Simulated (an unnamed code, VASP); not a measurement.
# LiBr in VASP and in the unnamed code

The input INCAR:

```
SYSTEM = LiBr
  PREC = Accurate
  ENCUT = 520
  EDIFF = 1E-6
  ISMEAR = 0
  SIGMA = 0.05
  LREAL = .False.
  LASPH = .True.
  NELM = 100
  ALGO = Fast
  ISIF = 2
  LWAVE = .False.
  LCHARG = .True.
  GGA = PS
  LELF = .True.
  LVHAR = .True.
  NBANDS = 18
```

KPOINTS

```
regular mesh
0
Gamma
  9 9 4
  0 0 0
```

The input POSCAR:

```
LiBr
1.0
    4.3703259709      0.0000000000      0.0000000000
   -2.1851629855      3.7848133136      0.0000000000
    0.0000000000      0.0000000000      6.0060049975
Li Br
2 2
Direct
    0.6666666667      0.3333333333      0.8768752400
    0.3333333333      0.6666666667      0.3768752400
    0.6666666667      0.3333333333      0.4981227600
    0.3333333333      0.6666666667      0.9981227600
```

Input for the unnamed code:

```yaml
crystal:
  lattice:
    - [4.3703259709, 0.0, 0.0]
    - [-2.1851629855, 3.7848133136, 0.0]
    - [0.0, 0.0, 6.0060049975]
  atoms:
    - { symbol: Li, position: [0.6666666667, 0.3333333333, 0.87687524] }
    - { symbol: Li, position: [0.3333333333, 0.6666666667, 0.37687524] }
    - { symbol: Br, position: [0.6666666667, 0.3333333333, 0.49812276] }
    - { symbol: Br, position: [0.3333333333, 0.6666666667, 0.99812276] }
basis:
  ecutwfc: 420
kpoints:
  mp_grid: { grid: [9, 9, 4] }
hamiltonian:
  xc: pbesol
scf:
  occupations: { method: gaussian, width: 0.05 }
output:
  forces: true
  stress: true
  eigenvalues: true
```

Alike in both runs: task single point; functional PBEsol; k mesh 9 × 9 × 4; occupations gaussian, width 0.05 eV; no spin polarisation.

|  | VASP | unnamed code |
| --- | --- | --- |
| version | VASP 6.6.1 | unnamed code |
| potentials or method | VASP PAW PBE potentials, release 64 (Li_sv, Br) | scalar-relativistic, plane waves, PAW |
| plane-wave cutoff (eV) | 520 | 420 |
| valence electrons in the cell | 20 | 20 |

```tsv
	VASP	unnamed code	unnamed code less VASP
gap on the k mesh at the Fermi level (eV)	4.67	4.66	-0.002
least direct gap on the mesh (eV)	4.67	4.66	-0.002
rms of the force components (eV/Å)	0.435	0.424	-0.0106
```

Atom by atom the forces differ by 0.011 eV/Å (rms over components). With one functional, cell and mesh, what is left measures potentials, basis and numerics.

Caveats: the PAW data sets were made with another functional, which shifts forces and pressure a little (VASP); an odd mesh through Γ misses points on the zone boundary, where band edges often lie. Expect the measured gap to be larger: semilocal functionals such as PBEsol lack the derivative discontinuity.
